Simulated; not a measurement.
The system is EuNi2As2.

```xyz
5
Lattice="-2.0437 2.0437 5.0634 2.0437 -2.0437 5.0634 2.0437 2.0437 -5.0634" Properties=species:S:1:pos:R:3 pbc="T T T"
Eu    0.0000    0.0000    0.0000
As    0.0000    0.0000    3.6922
As    0.0000    0.0000    6.4346
Ni    2.0437    0.0000    2.5317
Ni    0.0000    2.0437    2.5317
```

The cell is a database's computed one.

```yaml
Program: an electronic-structure code
Task: relaxation of cell and atoms
Functional: BLYP
Dispersion: D3(BJ)
Potentials_or_basis: built-in PAW
Cutoff: "420 eV (not typed: the program's choice for these potentials)"
k_mesh: 9 × 9 × 9
Occupations: fermi-dirac, width 0.05 eV
Spin: collinear spin, ferromagnetic start
Starting_moments: "[7.0, 0.0, 0.0, 1.0, 1.0] μB"
```

At the start: volume 16.92 Å³/atom.

Where does the relaxation end?

It ends after 5 steps and the volume is 16.54 Å³/atom (-2.2 %); space group I4/mmm (No. 139, to 0.05 Å); moment 6.78 μB per cell.

Step by step:
```
step  energy change (eV)  largest force (eV/Å)  volume (Å³)
   1              0.0000                0.3749        84.59
   2             -0.0239                0.0817        82.70
   3             -0.0244                0.0080        82.61
   4             -0.0244                0.0003        82.72
   5             -0.0236                0.0002        82.72
```

Final structure:
```xyz
5
Lattice="-2.0298 2.0298 5.0196 2.0298 -2.0298 5.0196 2.0298 2.0298 -5.0196" Properties=species:S:1:pos:R:3 pbc="T T T"
Eu    0.0000    0.0000    0.0000
As    0.0000    0.0000    3.7050
As    0.0000    0.0000    6.3342
Ni    2.0298    0.0000    2.5098
Ni    0.0000    2.0298    2.5098
```

Caveat: the plane-wave basis is chosen anew once the cell has moved, so the energies of steps on either side of that aren't comparable; without U or exact exchange the f levels are misplaced, which can close gaps and shift moments and volumes; the PAW data sets come from PBE, with cores solved anew for the run's functional, which leaves a small shift of forces and pressure.

The BLYP+D3(BJ) cell relaxation behind this (5 atoms in its input) took 2.4 min on 2 threads of AMD EPYC 7R43 (Zen 3), with a peak memory of 0.85 GiB. Launch command: `dft run input.yaml --threads 2 --pin off --max-ram 5632MiB --backend cpu --events-out ev --progress --plain --runs-dir out`. The host was shared, and the program was a development build.
